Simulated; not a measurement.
MgAl2C2:

```
Al Mg C
1.0
     3.37700    0.00000    0.00000
    -1.68850    2.92457    0.00000
     0.00000    0.00000    5.81700
Al Mg C
2 1 2
Direct
  0.66667 0.33333 0.62270
  0.33333 0.66667 0.37730
  0.00000 0.00000 0.00000
  0.66667 0.33333 0.26540
  0.33333 0.66667 0.73460
```

Base run:

| Quantity | Value |
| --- | --- |
| Program | unnamed code |
| Functional | BLYP |
| Potentials or basis | built-in PAW |
| Cutoff | 420 eV |
| Density cutoff | 1680 eV |
| k mesh | 7 × 7 × 4 |
| Occupations | fermi-dirac, width 0.05 eV |
| Spin | no spin polarisation |

Its results: band gap on the k mesh 1.95 eV, indirect (least direct gap 2.84 eV); pressure 5.1 GPa; largest force 3.125 eV/Å.

Question: The run is repeated on the same cell with these changes: functional from BLYP to PBEsol. What comes out?

Answer: Band gap on the k mesh 1.58 eV, indirect (least direct gap 2.50 eV); pressure 0.6 GPa; largest force 3.044 eV/Å.

PBEsol binds more tightly than BLYP, so the same cell stands under less pressure.

Caveats: the PAW data sets come from PBE, with cores solved anew for the run's functional, which leaves a small shift of forces and pressure; the potentials were made for another functional, which shifts forces and pressure (some runs); the k mesh misses the band edges, so the gap on the mesh is wider than the one along the path (some runs); forces of over 1 eV/Å show positions far from the minimum, so gaps and moduli don't describe the material at rest (some runs).

Not every run made on this cell is shown here.

Wall time of the runs with 5 atoms in the input: PBEsol band structure, 2.9 s; BLYP band structure, 3 s. They ran on 2 threads of Arm Neoverse V1. Launch command: `dft run input.yaml --threads 2 --pin off --max-ram 5632MiB --backend cpu --events-out ev --progress --plain --runs-dir out`. Each time covers all that its run computed. The hosts were shared with other jobs. The program was a development build.
